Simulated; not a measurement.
The system is In2Au.

```xyz
3
Lattice="0.0000 3.2510 3.2510 3.2510 0.0000 3.2510 3.2510 3.2510 0.0000" Properties=species:S:1:pos:R:3 pbc="T T T"
Au    0.0000    0.0000    0.0000
In    4.8765    4.8765    4.8765
In    1.6255    1.6255    1.6255
```

```yaml
Program: an electronic-structure code
Task: relaxation of cell and atoms
Functional: revPBE
Potentials_or_basis: built-in PAW
Cutoff: "420 eV (not typed: the program's choice for these potentials)"
k_mesh: 7 × 7 × 7
Occupations: fermi-dirac, width 0.05 eV
Spin: no spin polarisation
```

At the start: volume 22.91 Å³/atom.

Problem. Where does the relaxation end?

Solution. It ends after 5 steps and the volume is 25.87 Å³/atom (+12.9 %); space group Fm-3m (No. 225, to 0.05 Å).

The path:
```tsv
step	energy change (eV)	largest force (eV/Å)	volume (Å³)
1	0.0000	0.0000	68.72
2	-0.1854	0.0000	79.27
3	-0.1908	0.0000	77.92
4	-0.1911	0.0000	77.61
5	-0.1937	0.0000	77.61
```

Final structure:
```cif
data_structure
_symmetry_space_group_name_H-M 'P 1'
_symmetry_Int_Tables_number 1
_cell_length_a 4.7879
_cell_length_b 4.7879
_cell_length_c 4.7879
_cell_angle_alpha 60.000
_cell_angle_beta 60.000
_cell_angle_gamma 60.000
_cell_volume 77.61
loop_
_atom_site_label
_atom_site_type_symbol
_atom_site_fract_x
_atom_site_fract_y
_atom_site_fract_z
_atom_site_occupancy
Au1 Au 0.00000 0.00000 0.00000 1
In1 In 0.75000 0.75000 0.75000 1
In2 In 0.25000 0.25000 0.25000 1
```

Caveat: the plane-wave basis is chosen anew once the cell has moved, so the energies of steps on either side of that aren't comparable; the volume moved by +13 % from the deposited cell, more than functionals usually miss; the PAW data sets come from PBE, with cores solved anew for the run's functional, which leaves a small shift of forces and pressure.

Timing: the revPBE cell relaxation behind this (3 atoms in its input) took 5.5 s of wall time on 2 threads of Intel Xeon Platinum 8259CL (Skylake/Cascade Lake), with a peak memory of 0.44 GiB. Launch command: `dft run input.yaml --threads 2 --pin off --max-ram 5632MiB --backend cpu --events-out ev --progress --plain --runs-dir out`. The host was shared, so the time is rough. The program was a development build.
